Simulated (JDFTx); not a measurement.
The system is TiTeSe.

```xyz
3
Lattice="3.6851 0.0000 0.0000 -1.8426 3.1914 0.0000 0.0000 0.0000 6.6348" Properties=species:S:1:pos:R:3 pbc="T T T"
Te    1.8426    1.0638    1.6698
Se    0.0000    2.1276    5.1062
Ti    0.0000    0.0000    6.4935
```

The cell comes from a database or a generator and needn't be the stable form of this composition.

```yaml
Program: JDFTx 1.7.0 (patched build)
Task: single point
Functional: PBEsol
Potentials_or_basis: PseudoDojo-SR-PBEsol-0.4.1-standard with smoothed tails
Cutoff: 1170 eV
Density_cutoff: 9361 eV
k_mesh: 8 × 8 × 4
Occupations: fermi-dirac, width 0.05 eV
Spin: no spin polarisation
```

On this cell: pressure -2.6 GPa; largest force 0.109 eV/Å; band gap on the k mesh none (metal or under the smearing width).

The same run follows on a disturbed copy (atoms moved at random, drawn with an rms of 0.05 Å):

```
CELL_PARAMETERS angstrom
3.68513 0.00000 0.00000
-1.84256 3.19141 0.00000
0.00000 0.00000 6.63475
ATOMIC_POSITIONS crystal
Te 0.67462 0.33907 0.24812
Se 0.32357 0.64340 0.76256
Ti 0.01716 0.99955 0.98242
```

Q: What does the disturbed cell give?

A: The energy (extrapolated to zero smearing) moves by +15.1 meV/atom; pressure -2.8 GPa; largest force 0.780 eV/Å; band gap on the k mesh none (metal or under the smearing width).

Forces on the atoms (eV/Å):
```
Te   0.062 -0.153  0.291
Se   0.109  0.279  0.458
Ti  -0.171 -0.126 -0.750
```

Stress tensor (GPa, compression positive):
```
-3.83 -0.01 -0.08
-0.01 -3.07 -1.34
-0.08 -1.34 -1.57
```

Caveats: this functional lacks dispersion, which binds the layers, so the pressure and a relaxed spacing across them are unreliable (some runs).

Of two timed runs behind this (PBEsol single point; inputs of 3 atoms), the shorter took 5.7 min of wall time and the longer 21 min, on one thread of Intel Xeon Platinum 8488C (Sapphire Rapids). Launch command: `jdftx -c 1 -i TiTeSe.in -o TiTeSe.out`. The hosts were shared with other jobs, which can slow a run.
